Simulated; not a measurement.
TlBiTe2 (R-3m) from a database structure (r2SCAN+rVV10 geometry), in the program:

```xyz
4
Lattice="2.2625 1.3063 7.8175 -2.2625 1.3063 7.8175 0.0000 -2.6125 7.8175" Properties=species:S:1:pos:R:3 pbc="T T T"
Tl    0.0000    0.0000   11.7262
Bi    0.0000    0.0000    0.0000
Te    0.0000    0.0000   17.4021
Te    0.0000    0.0000    6.0503
```

G0W0@r2SCAN with 1027 empty bands, a screening cutoff of 220 eV and a 4×4×4 mesh (PAW, contour deformation) gives 0.754 eV over the mesh points, from an r2SCAN gap of 0.573 eV; it sums over 1057 bands with 1051 plane waves in the screening and a wave cutoff of 500 eV. G0W0 here is at a finite number of bands, screening cutoff and k mesh, not at the basis limit. The values are computed, spin-unpolarised, and not measurements.

Q: Estimate the gap with starting point PBE.

A: 0.666 eV (-0.088 eV), from a Kohn-Sham gap of 0.365 eV.

Q: Estimate the gap with starting point HSE06.

A: 0.787 eV (+0.033 eV), from a Kohn-Sham gap of 0.656 eV.

Spin-orbit coupling is left out; in compounds of Pb, Bi, Tl or Hg it can lower a gap by up to about 1 eV, split its edges or invert the bands.

With a shallow d shell on the cation, G0W0 converges slowly in bands and cutoff, so these values are in doubt.

Run times: 3 timed runs behind this (inputs of 4 atoms) needed 63 s to 3.6 min of wall time each, on one NVIDIA H100 GPU, with 2 threads of AMD EPYC 7R13 (Zen 3). The hosts were shared with other jobs. The program was a development build.
